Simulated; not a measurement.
From the elastic tensor of GaP to moduli and sound speeds

These are results of DFT PBEsol, scalar-relativistic, plane waves, PAW, not measurements. Settings: 420 eV plane-wave cutoff, Γ-centred 12×12×4 mesh, fixed occupations. No spin polarisation.

The structure is hexagonal, space group P6_3mc (No. 186). Conventional cell: a = 3.833 Å, b = 3.833 Å, c = 6.319 Å, α = 90.00°, β = 90.00°, γ = 120.00°. Around Ga (site symmetry 3m) lie 4 P at 2.35 to 2.36 Å. P (site symmetry 3m) is surrounded by 4 Ga at 2.35 to 2.36 Å.

Relaxed-ion constants (GPa, on the Cartesian axes of the calculation):
C11 = 161.3, C12 = 53.8, C13 = 36.0, C22 = 161.3, C23 = 36.0, C33 = 188.5, C44 = 42.6, C55 = 42.6, C66 = 53.8 GPa; the others vanish.

Density 4.160 g/cm³; 4 atoms in 80.38 Å³.

The values that follow are for a polycrystal of randomly turned grains, by Hill's mean where one number stands.

With S = C⁻¹: B_V = (C11+C22+C33+2(C12+C13+C23))/9, G_V = (C11+C22+C33−C12−C13−C23+3(C44+C55+C66))/15, 1/B_R = S11+S22+S33+2(S12+S13+S23), 15/G_R = 4(S11+S22+S33−S12−S13−S23)+3(S44+S55+S66); Hill is their mean. Then v_l = √((B+4G/3)/ρ), v_t = √(G/ρ), v_m = [(2/v_t³+1/v_l³)/3]^(−1/3) and Θ = (ħ/k_B)·v_m·(6π²n/V)^(1/3) for n atoms in the volume V; E = 9BG/(3B+G), ν = (3B−2G)/(2(3B+G)) and A^U = 5G_V/G_R + B_V/B_R − 6.

| Quantity | Value |
| --- | --- |
| Bulk modulus, Voigt / Reuss / Hill | 84.7 / 84.7 / 84.7 GPa |
| Shear modulus, Voigt / Reuss / Hill | 53.5 / 51.3 / 52.4 GPa |
| Young's modulus | 130 GPa |
| Poisson ratio | 0.244 |
| Pugh ratio B/G | 1.62 |
| Universal anisotropy index | 0.22 |
| Longitudinal and transverse sound speeds | 6095 and 3548 m/s |
| Debye temperature from the mean sound speed | 431 K |

This wurtzite form isn't the usual stable structure of the compound.

Cost: 1 run of about 4 core-minutes, on AMD EPYC 9R45 (Zen 5) (shared hosts).